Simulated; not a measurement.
# SnAs (Fm-3m): notebook

Runs on SnAs. Level: PBE. Tasks: single point.

Program: an electronic-structure code. These are calculated values, not measurements. Logs are shortened: lines on timing, memory, paths and dates and some standing lists are left out, and cuts for length are marked.

## (1) Starting point

Symmetry: Fm-3m, No. 225, cubic system. The conventional cell has a = 5.681 Å, b = 5.681 Å, c = 5.681 Å, α = 90.00°, β = 90.00°, γ = 90.00°. Sn (site symmetry m-3m) is surrounded by 6 As at 2.84 Å. As (site symmetry m-3m) has 6 Sn at 2.84 Å as nearest neighbours.

## (2) Single point, PBE

Input file input.yaml:

```yaml
crystal:
  lattice:
    - [0.0, 2.8405, 2.8405]
    - [2.8405, 0.0, 2.8405]
    - [2.8405, 2.8405, 0.0]
  atoms:
    - { symbol: Sn, position: [0.0, 0.0, 0.0] }
    - { symbol: As, position: [0.5, 0.5, 0.5] }
kpoints:
  mp_grid: { grid: [8, 8, 8] }
scf:
  occupations: { method: gaussian, width: 0.023 }
hamiltonian:
  xc: pbe
  pseudopotentials: { kind: all_electron, lapw: { basis_error: 0.001 } }
output:
  forces: true
  stress: true
  eigenvalues: true
```

Potentials or basis: all-electron LAPW, scalar-relativistic.

Command:

```
> dft run input.yaml --threads 1 --pin off --max-ram 3072MiB --backend cpu --events-out ev --progress --plain --runs-dir out
```

The log of the run:

```text
Warning: RAYON_NUM_THREADS=1 ignored (pool sized by the plan → 1); use --threads N
LAPW: plane waves up to 7.728 Å⁻¹, error target 1.0e-3 eV per atom; small_component_spin mean_spin; As in spheres of 1.371 Å, 23 of its electrons in bands, Dirac shells []; Sn in spheres of 1.469 Å, 22 of its electrons in bands, Dirac shells [] (how accurate: hamiltonian.pseudopotentials.lapw.basis_error, Limitations)
Engine: dft, aarch64-unknown-linux-gnu
Pseudopotentials: kind: all_electron
Pseudopotential: Sn, LAPW, valence charge 22, lapw/all_electron/scalar/gaussian/Sn, Koelling and Harmon's equation, gaussian nucleus
Pseudopotential: As, LAPW, valence charge 23, lapw/all_electron/scalar/gaussian/As, Koelling and Harmon's equation, gaussian nucleus
Functional definition: PBE
  parameter kappa = 0.804
  parameter beta = 0.06672455060314922
  exchange = pbe_x(kappa = kappa, mu = beta*pi^2/3)
  correlation = pbe_c(beta = beta)
Crystal: 2 atoms, lattice volume = 45.837 Å³
Basis set: ecut = 227.52788956569304 eV, 339 PW (Γ), exchange–correlation at level 2
Bands: 27, of which v1, the nominal top of the filled ones, is band 23 counted from 1 (22 counted from 0)
Symmetry: 48 space group operations
Space group: Fm-3m (ITA 225), of the structure as read, at distance tolerance 3.6e-5 Å
k-points: 29 of 512
Non-local potential: Sn, projectors of the file, none
Non-local potential: As, projectors of the file, none
Initial density: superposition of atomic densities (chi_scale 0.1, normalization cell, long waves kept (reshape's long-wave potential 0.00 eV rms))
Initial wavefunctions: plane waves of lowest kinetic energy (no species holds an atomic orbital)
Functional: x = pbe(κ = 0.804, μ = 0.2195149727645171), c = pbe(β = 0.06672455060314922)
iter 1 solved again at ethr=7.71e-4 eV; its pass at ethr=1.00e-1 eV (dr2=3.47e-1 eV) is discarded
SCF iter   1: F=—  HF=-229613.505406 eV  |F-HF|=—  |Δ(HF+E_count)|=         —  Δρ=2.06e-2  dr2=3.47e-1  ethr=7.71e-4  ⟨swp⟩=2.2  Hψ=4986  notcnv=0
preconditioner: auto → none  [insulator: Δε(μ)=0.167 eV  Ē_g=18.152 eV  σ=0.023 eV  W_gap=0.55  n_scr=14 (ndim 8)  ℏωp=23.9 eV  f_vac=0.000  D(μ)=3.98/eV (n_scr^D=58)  ε∞_Penn≈2.7]
iter 2 solved again at ethr=2.77e-5 eV; its pass at ethr=7.71e-4 eV (dr2=1.25e-2 eV) is discarded
SCF iter   2: F=—  HF=-229613.403641 eV  |F-HF|=—  |Δ(HF+E_count)|=   1.02e-1  Δρ=6.04e-3  dr2=1.25e-2  ethr=2.77e-5  ⟨swp⟩=2.0  Hψ=4089  notcnv=0
SCF iter   3: F=—  HF=-229613.399332 eV  |F-HF|=—  |Δ(HF+E_count)|=   4.31e-3  Δρ=3.69e-3  dr2=6.70e-3  ethr=2.77e-5  ⟨swp⟩=2.0  Hψ=2410  notcnv=0
SCF iter   4: F=—  HF=-229613.400481 eV  |F-HF|=—  |Δ(HF+E_count)|=   1.15e-3  Δρ=1.54e-3  dr2=1.08e-3  ethr=1.49e-5  ⟨swp⟩=2.0  Hψ=2299  notcnv=0
SCF iter   5: F=—  HF=-229613.400349 eV  |F-HF|=—  |Δ(HF+E_count)|=   1.31e-4  Δρ=3.54e-4  dr2=5.22e-5  ethr=2.39e-6  ⟨swp⟩=2.0  Hψ=2294  notcnv=0
SCF iter   6: F=—  HF=-229613.400363 eV  |F-HF|=—  |Δ(HF+E_count)|=   1.31e-5  Δρ=5.08e-5  dr2=1.21e-6  ethr=1.16e-7  ⟨swp⟩=2.6  Hψ=2305  notcnv=0
SCF iter   7: F=-229613.400364 eV  HF=-229613.400364 eV  |F-HF|=1.39e-8  |Δ(HF+E_count)|=   1.28e-6  Δρ=8.38e-6  dr2=4.92e-8  ethr=2.69e-9  ⟨swp⟩=3.0  Hψ=2381  notcnv=0
SCF 1 converged in 7 iterations: F = -229613.400364 eV  dr2 = 4.92e-8
SCF converged after 7 iterations
Free energy (F): -229613.400364 eV
Harris-Foulkes:  -229613.400364 eV  (|F-HF|=1.39e-8)
Internal energy: -229613.399250 eV  (E = F + TS)
E sigma→0 (E₀):  -229613.399807 eV
Entropy (-TS):   -0.001114 eV (-0.557 meV/atom)
Fermi energy:    13.439710 eV
--- Per-component energies (eV) ---
  E_band       = -1924.824002
  E_kinetic    = 239683.616551
  E_xc         = -6780.804492
  E_electrostatic = -462516.211309  (all electrons and nuclei)
  E_smearing   = -0.001114  (= −TS)
  E_closure    = 0.000000  (closes the sum)
  E_atoms      = -229604.869259  (free atoms, spherical and without spin; not in F)
  Σ components = -229613.400364   (vs F -229613.400364, Δ=0.00e0)
  Basis errors (estimates in eV, not in F): energy 3.4e-4 per atom: plane waves 3.2e-4 (1.7e-4 summed), levels above the bands 0.0e0, relativity 3.4e-8, radial functions 1.7e-5, core shells 9.4e-9; eigenvalues (radial functions only) 1.4e-6; not estimated: angular momenta, meshes, grids; target (lapw.basis_error) 1.0e-3; muffin-tin radii As 1.371 Å, Sn 1.469 Å
--- Forces (eV/Å), atoms counted from 1 ---
  atom   1  Sn    -0.00000000    -0.00000000     0.00000000
  atom   2  As     0.00000000    -0.00000000     0.00000000
  max |Σ_I F_I| component: 1.50e-30 eV/Å
--- Stress (GPa, compression-positive) ---
        4.880176      -0.000000       0.000000
       -0.000000       4.880176       0.000000
        0.000000       0.000000       4.880176
  P = ⅓ Tr σ = 4.8802 GPa (48.802 kbar)
--- Band table (eV; the first three rows and the last of 29) ---
  k-point 0: bands = ["-171.6012", "-116.0551", "-114.9736", "-114.9736", "-114.9736", "-71.8429", "-71.8429", "-71.8429", "-22.0165", "-22.0165", "-22.0100", "-22.0100", "-22.0100", "-8.0922", "-8.0922", "-8.0838", "-8.0838", "-8.0838", "0.1540", "11.0201", "12.3828", "12.3828", "12.3828", "19.1050", "19.1050", "19.1050", "19.5412"]
  k-point 1: bands = ["-171.6012", "-116.0551", "-114.9736", "-114.9736", "-114.9736", "-71.8429", "-71.8429", "-71.8429", "-22.0164", "-22.0164", "-22.0100", "-22.0099", "-22.0099", "-8.0943", "-8.0943", "-8.0833", "-8.0807", "-8.0807", "0.3451", "9.5831", "12.4045", "12.4045", "13.4374", "18.0428", "18.0428", "18.1083", "19.5936"]
  k-point 2: bands = ["-171.6012", "-116.0551", "-114.9736", "-114.9736", "-114.9736", "-71.8430", "-71.8429", "-71.8429", "-22.0162", "-22.0162", "-22.0098", "-22.0095", "-22.0095", "-8.1007", "-8.1007", "-8.0821", "-8.0722", "-8.0722", "0.9016", "7.5943", "12.5044", "12.5044", "14.2349", "16.5378", "16.5378", "17.0147", "20.1353"]
  k-point 28: bands = ["-171.6012", "-116.0551", "-114.9736", "-114.9736", "-114.9736", "-71.8430", "-71.8430", "-71.8430", "-22.0166", "-22.0157", "-22.0094", "-22.0094", "-22.0083", "-8.1306", "-8.0925", "-8.0739", "-8.0739", "-8.0486", "3.0972", "6.3898", "8.5574", "8.5574", "14.4605", "15.7422", "19.5265", "19.5265", "22.5546"]
```

It took 6.1 s on 1 thread of Arm Neoverse V2, shared host; peak memory 0.28 GiB.

What came out:

```
Free energy            : -229613.4004 eV
Pressure               : 4.9 GPa
Band gap on the k mesh : none (metal or under the smearing width)
```

Levels at points of the mesh, in eV from the Fermi level:
```
             k point  band 19  band 20  band 21  band 22  band 23  band 24  band 25  band 26  band 27
  (0.00, 0.00, 0.00)   -13.29    -2.42    -1.06    -1.06    -1.06     5.67     5.67     5.67     6.10
 (0.00, 0.00, -0.50)   -11.14    -8.53    -0.57    -0.57     0.99     1.44     1.44     2.58    10.05
(0.00, -0.50, -0.50)   -10.55    -5.90    -5.44    -3.32    -3.32     2.76     7.79     7.79     9.35
```

## (3) Single point, PBE

Edit input.yaml of step 2 so:

```diff
@@ -11,3 +11,3 @@
 scf:
-  occupations: { method: gaussian, width: 0.023 }
+  occupations: { method: gaussian, width: 0.018 }
 hamiltonian:
```

Potentials or basis: all-electron LAPW, scalar-relativistic.

Command:

```
> dft run input.yaml --threads 1 --pin off --max-ram 3072MiB --backend cpu --events-out ev --progress --plain --runs-dir out
```

Run time: 6 s. Hardware: 1 thread of Arm Neoverse V2, shared host; peak memory 0.28 GiB.

It converged, with:

```
Free energy            : -229613.4001 eV
Pressure               : 4.9 GPa
Band gap on the k mesh : none (metal or under the smearing width)
```

Levels at points of the mesh, in eV from the Fermi level:
| k point | band 20 | band 21 | band 22 | band 23 | band 24 | band 25 | band 26 | band 27 |
| --- | --- | --- | --- | --- | --- | --- | --- | --- |
| (0.00, 0.00, 0.00) | -2.42 | -1.06 | -1.06 | -1.06 | 5.67 | 5.67 | 5.67 | 6.10 |
| (0.00, 0.00, -0.50) | -8.53 | -0.57 | -0.57 | 0.99 | 1.44 | 1.44 | 2.58 | 10.05 |
| (0.00, -0.50, -0.50) | -5.90 | -5.44 | -3.32 | -3.32 | 2.76 | 7.79 | 7.79 | 9.35 |
